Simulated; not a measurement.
## SiP2O7: what a change does to the field gradients

Base: an entry of the Crystallography Open Database (COD), its atoms then relaxed with PBE in this cell.

```yaml
crystal:
  lattice:
    - [4.71580, 0.00000, 0.00000]
    - [-2.35790, 4.08400, 0.00000]
    - [0.00000, 0.00000, 11.91700]
  atoms:
    - { symbol: Si, position: [0.00000, 0.00000, 0.01040] }
    - { symbol: Si, position: [0.00000, 0.00000, 0.51040] }
    - { symbol: P, position: [0.66667, 0.33333, 0.39118] }
    - { symbol: P, position: [0.33333, 0.66667, 0.89118] }
    - { symbol: P, position: [0.66667, 0.33333, 0.12962] }
    - { symbol: P, position: [0.33333, 0.66667, 0.62962] }
    - { symbol: O, position: [0.94501, 0.27345, 0.09717] }
    - { symbol: O, position: [0.67155, 0.94501, 0.59717] }
    - { symbol: O, position: [0.72655, 0.67155, 0.09717] }
    - { symbol: O, position: [0.05499, 0.72655, 0.59717] }
    - { symbol: O, position: [0.32845, 0.05499, 0.09717] }
    - { symbol: O, position: [0.27345, 0.32845, 0.59717] }
    - { symbol: O, position: [0.66667, 0.33333, 0.26040] }
    - { symbol: O, position: [0.33333, 0.66667, 0.76040] }
    - { symbol: O, position: [0.94502, 0.27346, 0.42363] }
    - { symbol: O, position: [0.67155, 0.94502, 0.92363] }
    - { symbol: O, position: [0.72654, 0.67155, 0.42363] }
    - { symbol: O, position: [0.05498, 0.72654, 0.92363] }
    - { symbol: O, position: [0.32845, 0.05498, 0.42363] }
    - { symbol: O, position: [0.27346, 0.32845, 0.92363] }
```

Atom numbers follow the list; atoms alike are taken as one site, whose name carries the number of the first.

Level of theory: DFT, PBE, plane waves and PAW (field gradients read without the response of the frozen cores, which leaves them typically 4 to 6 % off), scalar-relativistic, 420 eV cutoff, Γ-centred 5×5×2 k-points, Fermi–Dirac smearing 0.02 eV.

Gradients in 10²¹ V/m², for some of the sites:

```json
{"site": "Si1", "atoms": "1", "V_zz base": "0.23", "η base": "0.00", "V_zz variant": "0.32", "η variant": "0.69"}
{"site": "P3", "atoms": "3, 6", "V_zz base": "4.14", "η base": "0.00", "V_zz variant": "4.14", "η variant": "0.00"}
{"site": "P4", "atoms": "4", "V_zz base": "4.14", "η base": "0.00", "V_zz variant": "4.15", "η variant": "0.17"}
{"site": "P5", "atoms": "5", "V_zz base": "4.14", "η base": "0.00", "V_zz variant": "4.15", "η variant": "0.18"}
{"site": "O7", "atoms": "7", "V_zz base": "12.47", "η base": "0.30", "V_zz variant": "12.67", "η variant": "0.28"}
{"site": "O8", "atoms": "8", "V_zz base": "12.47", "η base": "0.30", "V_zz variant": "12.48", "η variant": "0.30"}
{"site": "O12", "atoms": "12, 15, 17", "V_zz base": "12.47", "η base": "0.30", "V_zz variant": "12.47", "η variant": "0.30"}
{"site": "O9", "atoms": "9", "V_zz base": "12.47", "η base": "0.30", "V_zz variant": "12.25", "η variant": "0.33"}
{"site": "O19", "atoms": "19", "V_zz base": "12.47", "η base": "0.30", "V_zz variant": "12.46", "η variant": "0.30"}
{"site": "O11", "atoms": "11", "V_zz base": "12.47", "η base": "0.30", "V_zz variant": "12.34", "η variant": "0.30"}
{"site": "O16", "atoms": "16", "V_zz base": "12.47", "η base": "0.30", "V_zz variant": "12.41", "η variant": "0.30"}
{"site": "O18", "atoms": "18", "V_zz base": "12.47", "η base": "0.30", "V_zz variant": "12.16", "η variant": "0.34"}
{"site": "O20", "atoms": "20", "V_zz base": "12.47", "η base": "0.30", "V_zz variant": "12.70", "η variant": "0.27"}
{"site": "O13", "atoms": "13, 14", "V_zz base": "16.41", "η base": "0.00", "V_zz variant": "16.41", "η variant": "0.01"}
```

Question: Which change was made?
A. volume scaled by 1.02, ions relaxed
B. z stretched by 2 %, ions relaxed
C. atom 1 (Si) moved by 0.10 Å along (0.100, 0.000, 0.000) Å
D. volume scaled by 0.99, ions relaxed

Answer: C. It leaves 20 symmetry-distinct sites where the base has 4, which no other option does. The largest change of V_zz along a kept axis is on O18, from 12.47 to 12.16. The whole tensor moves most on O20, by 0.64 along its most changed direction. In per cent, |V_zz| changes by 0 on P, -2 to +2 on O (all sites that start above 0.5). Where |V_zz| stays above 0.1 and the axes keep their order, η moves most on P5, from 0.00 to 0.18. On Si1 the largest principal value lies along another axis in the second run, so the two V_zz can't be compared directly. The table leaves out 2 of the 16 sites, with |V_zz| up to 12.48; their tensors move by 0.01 at most along any direction. The statements above cover all sites.

At this cell the PBE pressure is 5 GPa (principal stresses up to 8 GPa in size), so with PBE the cell would grow if it were relaxed.
For the variant: The atoms aren't relaxed after the move (largest force 2.6 eV/Å).

Cost: 5 timed runs behind this (inputs of 20 atoms) needed 19 to 54 s of wall time each (median 24 s), on one thread of AMD EPYC 9R14 (Zen 4). Launch command: `dft run input.yaml --threads 1 --pin off --max-ram 3072MiB --backend cpu --events-out ev --progress --plain --runs-dir out`. The hosts were shared, so the times are rough. The program was a development build.
